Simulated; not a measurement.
Input and command of a calculation (plane waves; scalar-relativistic PAW potentials unless the input names others):

```yaml
crystal:
  lattice:
    - [1.8307946217, 1.0570097677, 9.1846256451]
    - [-1.8307946217, 1.0570097677, 9.1846256451]
    - [0.0, -2.1140195353, 9.1846256451]
  atoms:
    - { symbol: "Y", position: [0.2176382935, 0.2176382935, 0.2176382935] }
    - { symbol: "Y", position: [0.7823617065, 0.7823617065, 0.7823617065] }
    - { symbol: Cl, position: [0.3852178274, 0.3852178274, 0.3852178274] }
    - { symbol: Cl, position: [0.6147821726, 0.6147821726, 0.6147821726] }
basis:
  ecutwfc: 420
kpoints:
  mp_grid: { grid: [12, 12, 12] }
hamiltonian:
  xc: PBE-sol
  dispersion: d3bj
scf:
  occupations: { method: gaussian, width: 0.1 }
  max_iter: 50
output:
  forces: true
  eigenvalues: true
  stress: true
```

```bash
dft run input.yaml --threads 1 --pin off --max-ram 2560MiB --backend cpu --events-out ev --progress --plain --runs-dir out
```

**Question.** What is wrong with this input?

**Answer.** The program refuses it, because of an unknown functional (hamiltonian.xc: "pbe" → "PBE-sol"; the functional meant is spelt pbesol). With the sound run's settings it is accepted.

Abridged log:
```
Error: YAML parse error: error: line 16 column 7: hamiltonian.xc: unknown variant `PBE-sol`, expected one of `lda`, `lda-pw`, `pw92`, `pbe`, `pbesol`, `rpbe`, `revpbe`, `blyp`, `pbe0`, `revpbe0`, `b3lyp`, `b3lyp5`, `hse06`, `wpbeh`, `hiss`, `lc_wpbe`, `cam_b3lyp`, `hf`, `r2scan`, `r2scanh`, `r2scan0`, `r2scan50`
  --> <input>:16:7
   |
14 |   mp_grid: { grid: [12, 12, 12] }
15 | hamiltonian:
16 |   xc: PBE-sol
   |       ^ hamiltonian.xc: unknown variant `PBE-sol`, expected one of `lda`, `lda-pw`, `pw92`, `pbe`, `pbesol`, `rpbe`, `revpbe`, `blyp`, `pbe0`, `revpbe0`, `b3lyp`, `b3lyp5`, `hse06`, `wpbeh`, `hiss`, `lc_wpbe`, `cam_b3lyp`, `hf`, `r2scan`, `r2scanh`, `r2scan0`, `r2scan50`
17 |   dispersion: d3bj
18 | scf:
   |
```